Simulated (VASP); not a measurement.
# Cu3N (Pm-3m) in VASP: further runs

One crystal, Cu3N, is run at these levels: PBE, LDA; tasks: relaxation of cell and atoms.

All numbers are computed with VASP 6.6.1; they aren't measurements. Logs are shortened: lines on timing, memory, paths and dates and some standing lists are left out, and cuts for length are marked.

**1. The crystal as given**

Symmetry: Pm-3m, No. 221, cubic system. Conventional cell: a = 3.807 Å, b = 3.807 Å, c = 3.807 Å, α = 90.00°, β = 90.00°, γ = 90.00°. Cu (site symmetry 4/mmm) is surrounded by 2 N at 1.90 Å. Around N (site symmetry m-3m) lie 6 Cu at 1.90 Å.

**2. Relaxation of cell and atoms, PBE**

The input, INCAR:

```
ALGO = Normal
EDIFF = 1E-6
EDIFFG = -0.01
ENCUT = 300
GGA = PE
IBRION = 2
ISIF = 3
ISMEAR = 1
LASPH = True
LCHARG = False
LREAL = False
LWAVE = False
NELM = 80
NSW = 90
PREC = Accurate
SIGMA = 0.1
```

The input, KPOINTS:

```
k-points
0
Gamma
  5 5 5
```

The input, POSCAR:

```
Cu3N
1.0
    3.8070000000      0.0000000000      0.0000000000
    0.0000000000      3.8070000000      0.0000000000
    0.0000000000      0.0000000000      3.8070000000
Cu N
3 1
Direct
    0.5000000000      0.0000000000      0.0000000000
    0.0000000000      0.5000000000      0.0000000000
    0.0000000000      0.0000000000      0.5000000000
    0.0000000000      0.0000000000      0.0000000000
```

Potentials or basis: VASP PAW PBE potentials, release 64 (Cu, N_s).

Started as:

```
cat potpaw_PBE.64/Cu/POTCAR potpaw_PBE.64/N_s/POTCAR > POTCAR
mpirun -np 1 vasp_std > vasp.out
```

OUTCAR:

```text
EDIFF = 1E-6
   EDIFFG = -0.01
   ENCUT = 300
   GGA = PE
   IBRION = 2
   ISIF = 3
   ISMEAR = 1
   LASPH = True
   LREAL = False
   NELM = 80
   NSW = 90
   PREC = Accurate

 ion  position               nearest neighbor table
   1  0.500  0.000  0.000-   4 1.90   4 1.90   2 2.69   3 2.69   2 2.69   2 2.69   3 2.69   3 2.69
                             3 2.69   2 2.69
   2  0.000  0.500  0.000-   4 1.90   4 1.90   1 2.69   3 2.69   1 2.69   3 2.69   3 2.69   3 2.69
                             1 2.69   1 2.69
   3  0.000  0.000  0.500-   4 1.90   4 1.90   1 2.69   1 2.69   2 2.69   2 2.69   2 2.69   2 2.69
                             1 2.69   1 2.69
   4  0.000  0.000  0.000-   1 1.90   2 1.90   3 1.90   3 1.90   2 1.90   1 1.90

  LATTYP: Found a simple cubic cell.
 ALAT       =     3.8070000000

  Lattice vectors:

 A1 = (   3.8070000000,   0.0000000000,   0.0000000000)
 A2 = (   0.0000000000,   3.8070000000,   0.0000000000)
 A3 = (   0.0000000000,   0.0000000000,   3.8070000000)

Analysis of symmetry for initial positions (statically):
=====================================================================
 Subroutine PRICEL returns:
 Original cell was already a primitive cell.

 Routine SETGRP: Setting up the symmetry group for a
 simple cubic supercell.

 Subroutine GETGRP returns: Found 48 space group operations
 (whereof 48 operations were pure point group operations)
 out of a pool of 48 trial point group operations.

The static configuration has the point symmetry O_h .

Analysis of symmetry for dynamics (positions and initial velocities):
=====================================================================
 Subroutine PRICEL returns:
 Original cell was already a primitive cell.

 Routine SETGRP: Setting up the symmetry group for a
 simple cubic supercell.

 Subroutine GETGRP returns: Found 48 space group operations
 (whereof 48 operations were pure point group operations)
 out of a pool of 48 trial point group operations.

The dynamic configuration has the point symmetry O_h .

 Subroutine INISYM returns: Found 48 space group operations
 (whereof 48 operations are pure point group operations),
 and found     1 'primitive' translations

----------------------------------------------------------------------------------------

                                     Primitive cell

  volume of cell :      55.1758

  direct lattice vectors                    reciprocal lattice vectors
[... 68 lines left out ...]
   ISTART =      0    job   : 0-new  1-cont  2-samecut
   ICHARG =      2    charge: 1-file 2-atom 10-const
   ISPIN  =      1    spin polarized calculation?
   LNONCOLLINEAR =      F non collinear calculations
   LSORBIT =      F    spin-orbit coupling
   LASPH  =      T    aspherical Exc in radial PAW
   ENCUT  =  300.0 eV  22.05 Ry    4.70 a.u.   5.38  5.38  5.38*2*pi/ulx,y,z
   NELM   =     80;   NELMIN=  2; NELMDL= -5     # of ELM steps
   EDIFF  = 0.1E-05   stopping-criterion for ELM
   LREAL  =      F    real-space projection
   EDIFFG = -.1E-01   stopping-criterion for IOM
   NSW    =     90    number of steps for IOM
   IBRION =      2    ionic relax: 0-MD 1-quasi-New 2-CG
   NFREE  =      1    steps in history (QN), initial steepest desc. (CG)
   ISIF   =      3    stress and relaxation
   ISYM   =      2    0-nonsym 1-usesym 2-fastsym
   POTIM  = 0.5000    time-step for ionic-motion
   TEBEG  =    0.0;   TEEND  =   0.0 temperature during run
   PSTRESS=    0.0 pullay stress
   NELECT =      38.0000    total number of electrons
   NUPDOWN=      -1.0000    fix difference up-down
   EMIN   =  10.00;   EMAX   =-10.00  energy-range for DOS
   EFERMI =   0.00;   METHOD = LEGACY
   ISMEAR =     1;   SIGMA  =   0.10  broadening in eV -4-tet -1-fermi 0-gaus
   EFERMI_NEDOS =   21; number of points for ismear=-14 and -15
   IALGO  =     38    algorithm
   IMIX   =      4    mixing-type and parameters
     AMIX     =   0.40;   BMIX     =  1.00
     AMIX_MAG =   1.60;   BMIX_MAG =  1.00
  volume/ion in A,a.u.               =      13.79        93.09
  Fermi-wavevector in a.u.,A,eV,Ry     =   1.445728  2.732029 28.437924  2.090128
  Thomas-Fermi vector in A             =   2.563877
   LORBIT       =      0    0 simple, 1 ext, 2 COOP (PROOUT), +10 PAW based schemes
   GGA     = PE    functional components
   LHFCALC =     F    Hartree Fock is set to
   AEXX    =    0.0000 exact exchange contribution
   IVDW    =     0    specifies the selected vdW correction
   LEPSILON=     F    determine dielectric tensor
   LRPA    =     F    only Hartree local field effects (RPA)
 conjugate gradient relaxation of ions
 non-spin polarized calculation
 Methfessel and Paxton  Order N= 1 SIGMA  =   0.10
  energy-cutoff  :      300.00
  volume of cell :       55.18
 maximum number of plane-waves:       670
 NGX is ok and might be reduce to    24
   NGX = 11   NGY = 11   NGZ = 11

--------------------------------------- Ionic step        1  -------------------------------------------

 number of electron      37.9999785 magnetization

 Free energy of the ion-electron system (eV)
  ---------------------------------------------------
  ext. energy  EPLUGINS =         0.00000000
  ---------------------------------------------------
  free energy    TOTEN  =       -18.39290850 eV

  energy without entropy =      -18.39421159  energy(sigma->0) =      -18.39334287

------------------------ aborting loop because EDIFF is reached ----------------------------------------

  FORCE on cell =-STRESS in cart. coord.  units (eV):
  Direction    XX          YY          ZZ          XY          YZ          ZX
  --------------------------------------------------------------------------------------
  -------------------------------------------------------------------------------------
  Total        0.0992269      0.0992269      0.0992269      0.0000000      0.0000000      0.0000000
  in kB        2.8813200      2.8813200      2.8813200      0.0000000      0.0000000      0.0000000
  external PRESSURE =       2.8813200 kB  Pullay stress =       0.0000000 kB
[... 63 lines left out ...]
--------------------------------------- Ionic step        3  -------------------------------------------

 number of electron      37.9999780 magnetization

 Free energy of the ion-electron system (eV)
  ---------------------------------------------------
  ext. energy  EPLUGINS =         0.00000000
  ---------------------------------------------------
  free energy    TOTEN  =       -18.39298243 eV

  energy without entropy =      -18.39428362  energy(sigma->0) =      -18.39341616

 E-fermi :   4.7952     XC(G=0): -10.8132

 val. band max:        4.7174199622   @ k =   0.4000   0.4000   0.4000
 cond. band min:       6.0885517486   @ k =   0.0000   0.0000   0.0000
 fundamental gap:      1.3711317864
 Fermi energy:         4.7952032214

 k-point     1 :       0.0000    0.0000    0.0000
  band No.  band energies     occupation
      1     -11.7710      2.00000
      2      -0.1724      2.00000
      3       0.2905      2.00000
      4       0.2905      2.00000
      5       0.2905      2.00000
      6       1.2072      2.00000
[... 280 lines left out ...]
  FREE ENERGIE OF THE ION-ELECTRON SYSTEM (eV)
  ---------------------------------------------------
  free  energy   TOTEN  =       -18.3929824291 eV

  energy  without entropy=      -18.3942836199  energy(sigma->0) =      -18.39341616

 reached required accuracy - stopping structural energy minimisation
```

It took 18 s on 1 thread of Intel Xeon Platinum 8259CL at 2.50GHz (Skylake/Cascade Lake), shared host; peak memory 0.13 GiB.

These settings aren't checked as converged: the numbers below hold their error.

What came out:

```yaml
Free_energy: -18.3930 eV
Relaxed_volume: 13.81 Å³/atom
Relaxed_cell: a = 3.809 Å, b = 3.809 Å, c = 3.809 Å, α = 90.00°, β = 90.00°, γ = 90.00°
Space_group_after_relaxing_to_0.05_Å: Pm-3m (No. 221)
Energy_gained_by_relaxing: 0.0 meV/atom
Ionic_steps: 3
Band_gap_on_the_k_mesh: 1.37 eV, indirect (least direct gap 1.81 eV)
```

Caveat: the cutoff is under 1.25 times the usual one of these potentials, so pressure, stress and relaxed cells hold a basis-set (Pulay) error; an odd mesh through Γ misses points on the zone boundary, where band edges often lie.

**3. Relaxation of cell and atoms, PBE**

Edit INCAR of step 2 so:

```diff
@@ -1,4 +1,4 @@
 ALGO = Normal
-EDIFF = 1E-6
-EDIFFG = -0.01
+EDIFF = 1E-7
+EDIFFG = -0.005
 ENCUT = 300
```

KPOINTS is that of step 2.

The input, POSCAR:

```
Cu3N                                    
1.0
    3.8089121945      0.0000000000      0.0000000000
    0.0000000000      3.8089121945     -0.0000000000
   -0.0000000000      0.0000000000      3.8089121945
  Cu              N             
     3     1
Direct
     0.5000000000000000    0.0000000000000000    0.0000000000000000
     0.0000000000000000    0.5000000000000000    0.0000000000000000
     0.0000000000000000    0.0000000000000000    0.5000000000000000
     0.0000000000000000    0.0000000000000000    0.0000000000000000
```

Potentials or basis: VASP PAW PBE potentials, release 64 (Cu, N_s).

Started as:

```
cat potpaw_PBE.64/Cu/POTCAR potpaw_PBE.64/N_s/POTCAR > POTCAR
mpirun -np 1 vasp_std > vasp.out
```

Wall time 8.5 s (1 thread of Intel Xeon Platinum 8259CL at 2.50GHz (Skylake/Cascade Lake), shared host); peak memory 0.13 GiB.

These settings aren't checked as converged: the numbers below hold their error.

Results:

```
Free energy            : -18.3938 eV
Band gap on the k mesh : 1.37 eV, indirect (least direct gap 1.81 eV)
```

Caveat: the cutoff is under 1.25 times the usual one of these potentials, so pressure, stress and relaxed cells hold a basis-set (Pulay) error; the relaxation stopped at its first step, so nothing moved; an odd mesh through Γ misses points on the zone boundary, where band edges often lie.

**4. Relaxation of cell and atoms, LDA**

The input, INCAR:

```
PREC = Accurate
ENCUT = 600
EDIFF = 1E-6
ISMEAR = 1
SIGMA = 0.1
LREAL = False
LASPH = True
NELM = 80
ALGO = Normal
ISIF = 3
LWAVE = False
LCHARG = False
IBRION = 2
NSW = 90
EDIFFG = -0.01
KPAR = 2
```

The input, KPOINTS:

```
regular mesh
0
Gamma
  10 10 10
```

The input, POSCAR:

```
Cu3N
1.0
    3.8070000000      0.0000000000      0.0000000000
    0.0000000000      3.8070000000      0.0000000000
    0.0000000000      0.0000000000      3.8070000000
Cu N
3 1
Direct
    0.5000000000      0.0000000000      0.0000000000
    0.0000000000      0.5000000000      0.0000000000
    0.0000000000      0.0000000000      0.5000000000
    0.0000000000      0.0000000000      0.0000000000
```

Potentials or basis: VASP PAW LDA potentials, release 64 (Cu, N).

Started as:

```
cat potpaw_LDA.64/Cu/POTCAR potpaw_LDA.64/N/POTCAR > POTCAR
mpirun -np 2 vasp_std > vasp.out
```

Run time: 70 s. Hardware: 2 MPI ranks of Intel Xeon Platinum 8488C (Sapphire Rapids), shared host; peak memory 0.19 GiB.

The run converged. Its results:

```yaml
Free_energy: -22.1736 eV
Relaxed_volume: 12.95 Å³/atom
Relaxed_cell: a = 3.728 Å, b = 3.728 Å, c = 3.728 Å, α = 90.00°, β = 90.00°, γ = 90.00°
Space_group_after_relaxing_to_0.05_Å: Pm-3m (No. 221)
Energy_gained_by_relaxing: 22.1 meV/atom
Ionic_steps: 3
Pressure_after_relaxing: 0.0 GPa
Band_gap_on_the_k_mesh: none (metal or under the smearing width)
```

The path:
| step | energy change (eV) | largest force (eV/Å) | pressure (GPa) | volume (Å³) |
| --- | --- | --- | --- | --- |
| 1 | 0.0000 | 0.0000 | -7.91 | 55.18 |
| 2 | -0.0545 | 0.0000 | 5.80 | 49.91 |
| 3 | -0.0885 | 0.0000 | 0.02 | 51.82 |

Final structure:
```yaml
crystal:
  lattice:
    - [3.72816, 0.00000, 0.00000]
    - [0.00000, 3.72816, 0.00000]
    - [0.00000, 0.00000, 3.72816]
  atoms:
    - { symbol: Cu, position: [0.50000, 0.00000, 0.00000] }
    - { symbol: Cu, position: [0.00000, 0.50000, 0.00000] }
    - { symbol: Cu, position: [0.00000, 0.00000, 0.50000] }
    - { symbol: N, position: [0.00000, 0.00000, 0.00000] }
```

Levels at points of the mesh, in eV from the Fermi level:
```tsv
k point	band 17	band 18	band 19	band 20	band 21	band 22
(0.00, 0.00, 0.00)	-2.01	-2.01	-1.97	1.25	5.53	5.53
(0.50, 0.00, 0.00)	-2.01	-1.56	-1.56	1.81	3.42	7.13
(0.50, 0.50, 0.00)	-1.18	-1.18	-0.76	0.00	3.85	5.00
(0.50, 0.50, 0.50)	0.00	0.00	0.00	0.59	0.59	0.59
```

Caveat: the run has no spin polarisation. Zero-point motion and thermal expansion aren't in these numbers.
